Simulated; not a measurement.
# ZnCdSeS (P3m1) under strain

ZnCdSeS (P3m1) from a database structure, relaxed with r2SCAN in a plane-wave code. It is trigonal, P3m1 (No. 156); a = 4.043 Å, c = 6.773 Å in the conventional setting, 23.97 Å³ an atom. Around Zn lie 3 S at 2.43 Å and 1 Se at 2.45 Å; around Cd lie 1 S at 2.53 Å and 3 Se at 2.59 Å; around Se lie 1 Zn at 2.45 Å and 3 Cd at 2.59 Å; around S lie 3 Zn at 2.43 Å and 1 Cd at 2.53 Å.

The axes x, y and z are those of this cell:
```yaml
crystal:
  lattice:
    - [4.04293, 0.00000, 0.00000]
    - [-2.02147, 3.50128, 0.00000]
    - [0.00000, 0.00000, 6.77304]
  atoms:
    - { symbol: Zn, position: [0.33333, 0.66667, 0.99046] }
    - { symbol: Cd, position: [0.00000, 0.00000, 0.51828] }
    - { symbol: Se, position: [0.33333, 0.66667, 0.35146] }
    - { symbol: S, position: [0.00000, 0.00000, 0.89180] }
```

Unstrained: PBE gives a direct gap of 0.665 eV at Γ. The r2SCAN gap is direct at Γ: 1.149 eV. HSE06 gives a direct gap of 1.661 eV at Γ. Meshes: PBE 12×12×4, r2SCAN 12×12×4, HSE06 6×6×4. Strains are changes of length per length. After each strain the atoms were relaxed again with r2SCAN within the symmetry that the strain leaves, so tilts or polar shifts that break it weren't tested; points keep the names that they have in the unstrained zone. The values are computed, spin-unpolarised, and not measurements.

Changes of the least gap in eV (an overlap counts as a negative gap):
```json
{"strain": "isotropic +4.93 % on every length", "volume change (%)": "+15.5", "space group": "P3m1", "PBE": "-0.268", "r2SCAN": "-0.289", "HSE06": "-0.314", "energy rise, r2SCAN (meV/atom)": "84.2"}
```

Isotropic +4.93 % on every length. HSE06: the gap goes from 1.661 to 1.347 eV (-0.314 eV); with r2SCAN the top three valence levels at Γ, grouped 2+1 from the top over 621 meV, become 2+1 over 455 meV. Stress change with r2SCAN, compression positive: xx -6.00, yy -6.00, zz -7.04 GPa. For HSE06, dE_g/d ln V = -2.2 eV over this step.

The runs are scalar-relativistic, without spin-orbit coupling.

The meshes of the hybrids are coarse, so their gaps aren't converged to the digits shown.

The splittings at Γ are without spin-orbit coupling, which regroups them where it is of like size or larger.

Wall time of the runs with 4 atoms in the input: PBE single point (2 runs), 12 s each; r2SCAN single point (2 runs), 28 to 31 s each; HSE06 single point (2 runs), 3.8 to 3.9 min each. They ran on 4 threads of Arm Neoverse N1. Launch command of the longest: `dft run input.yaml --threads 4 --pin off --max-ram 3686MiB --backend cpu --events-out ev --progress --plain --runs-dir out`. The times give a sense of scale, and aren't a controlled comparison. The hosts were shared with other jobs. The program was a development build.
